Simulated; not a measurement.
GaPt₃ (Pm-3m): electronic heat capacity and spin susceptibility from the density of states

Level of theory: DFT PBE, scalar-relativistic, plane waves, PAW.

Settings: cutoff 420 eV, Γ-centred mesh 12×12×12 on the computed 4-atom cell, Gaussian smearing of 0.10 eV; no spin polarisation.

Relaxed cell: Pm-3m, a = 3.942 Å, b = 3.942 Å, c = 3.942 Å, α = 90.00°, β = 90.00°, γ = 90.00°, 4 atoms in the primitive cell. Whether it is the stable form of this composition wasn't checked.

The density of states at the Fermi level is 3.009 states/eV in the cell of 4 atoms (1 formula unit; both spins, tetrahedra on a 18×18×18 mesh).

What Sommerfeld coefficient and Pauli susceptibility does this give?

Per formula unit N(E_F) = 3.009 states/eV. γ = (π²/3) k_B² N(E_F) N_A = 2.357 mJ/(mol K²) per state/eV, so γ = 7.1 mJ/(mol K²), a mole of formula units. χ_P = μ_B² N(E_F) N_A = 3.23×10⁻⁵ emu/mol per state/eV gives 9.7×10⁻⁵ emu/mol. This is the bare band result: a measured γ of the same phase is as a rule larger by a factor 1 + λ from phonons and spin fluctuations, the spin part of χ is larger by the Stoner factor, and a measured χ also holds orbital and core terms. N(E_F) at one energy is sensitive to the mesh where the density of states has sharp peaks.

Spin-orbit coupling is left out, which matters for the bands of heavy elements.

Cost: 1 run of about 0.88 core-minutes, on Arm Neoverse V2 (shared hosts).